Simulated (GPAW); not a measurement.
The system is GaN.

```
Ga N
1.0
     3.18000    0.00000    0.00000
    -1.59000    2.75396    0.00000
     0.00000    0.00000    5.16600
Ga N
2 2
Direct
  0.66667 0.33333 0.50000
  0.33333 0.66667 0.00000
  0.66667 0.33333 0.87500
  0.33333 0.66667 0.37500
```

| Quantity | Value |
| --- | --- |
| Program | GPAW 26.7.0 |
| Task | relaxation of cell and atoms |
| Functional | PBEsol |
| Dispersion | D3 |
| Potentials or basis | PAW data sets generated in the run's folder for this functional |
| Cutoff | 800 eV |
| Basis | pw |
| k mesh | 7 × 7 × 4 |
| Occupations | fermi-dirac, width 0.05 eV |
| Spin | no spin polarisation |

At the start: pressure 6.8 GPa; volume 11.31 Å³/atom.

Task: Where does the relaxation end?

Result: Over 6 steps the energy falls by 9.1 meV/atom and the volume is 11.66 Å³/atom (+3.1 %); space group P6_3mc (No. 186, to 0.05 Å).

The path:
| step | energy change (eV) | largest force (eV/Å) | pressure (GPa) | volume (Å³) |
| --- | --- | --- | --- | --- |
| 1 | 0.0000 | 0.1575 | 6.83 | 45.24 |
| 2 | -0.0114 | 0.0719 | 5.60 | 45.48 |
| 3 | -0.0338 | 0.1081 | 1.09 | 46.41 |
| 4 | -0.0355 | 0.0803 | 0.34 | 46.57 |
| 5 | -0.0363 | 0.0227 | -0.08 | 46.66 |
| 6 | -0.0363 | 0.0043 | -0.04 | 46.65 |

Final structure:
```xyz
4
Lattice="3.2104 0.0000 0.0000 -1.6052 2.7803 0.0000 0.0000 0.0000 5.2269" Properties=species:S:1:pos:R:3 pbc="T T T"
Ga    1.6052    0.9268    2.6094
Ga    0.0000    1.8535   -0.0040
N     1.6052    0.9268    4.5775
N     0.0000    1.8535    1.9641
```

Caveat: the data sets keep Ga 3d, Li 1s and Be 1s frozen, and some such compounds lay over 1.5 % in volume off other programs; the real-space grid changes only in steps as the cell moves.

Cost: the PBEsol+D3 cell relaxation behind this (4 atoms in its input) took 1.8 min (wall time) on one thread of Arm Neoverse V1. The host was shared, so the time is rough.
